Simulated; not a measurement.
## BiO: the effect of functional

Crystal: BiO.

```
Bi O
1.0
     1.98648    1.14689    3.10137
    -1.98648    1.14689    3.10137
     0.00000   -2.29378    3.10137
Bi O
1 1
Direct
  0.00727 0.00727 0.00727
  0.26773 0.26773 0.26773
```

The cell comes from a database or a generator and needn't be the stable form of this composition.

The cell isn't the ideal one: volume scaled by 0.98.

Alike in all runs:

```yaml
Program: an electronic-structure code
Task: single point
Potentials_or_basis: built-in PAW
k_mesh: 8 × 8 × 8
Occupations: fermi-dirac, width 0.05 eV
Spin: no spin polarisation
```

Question: One run gave: pressure -3.6 GPa; largest force 0.04 eV/Å. Which functional did it use?
A. LDA
B. r2SCAN
C. PBEsol

Answer: A.

```tsv
functional	cutoff	pressure (GPa)	largest force (eV/Å)
LDA	420 eV (not typed: the program's choice for these potentials)	-3.6	0.04
PBEsol	420 eV (not typed: the program's choice for these potentials)	-1.3	0.03
r2SCAN	500 eV (not typed: the program's choice for these potentials)	-0.3	0.03
```

Caveats: an odd number of electrons without spin polarisation forces a metal; a magnetic or distorted state may lie lower; the PAW data sets come from PBE, with cores solved anew for the run's functional, which leaves a small shift of forces and pressure.

Runs at the PBE level aren't shown here.

Wall times with 2 atoms in the input: LDA single point, 3.3 s; PBEsol single point, 5.2 s; r2SCAN single point, 8 s. They ran on 2 threads of Intel Xeon at 2.5 GHz (Skylake/Cascade Lake). Launch command: `dft run input.yaml --threads 2 --pin off --max-ram 5632MiB --backend cpu --events-out ev --progress --plain --runs-dir out`. This isn't a like-for-like benchmark. The hosts were shared with other jobs. The program was a development build.
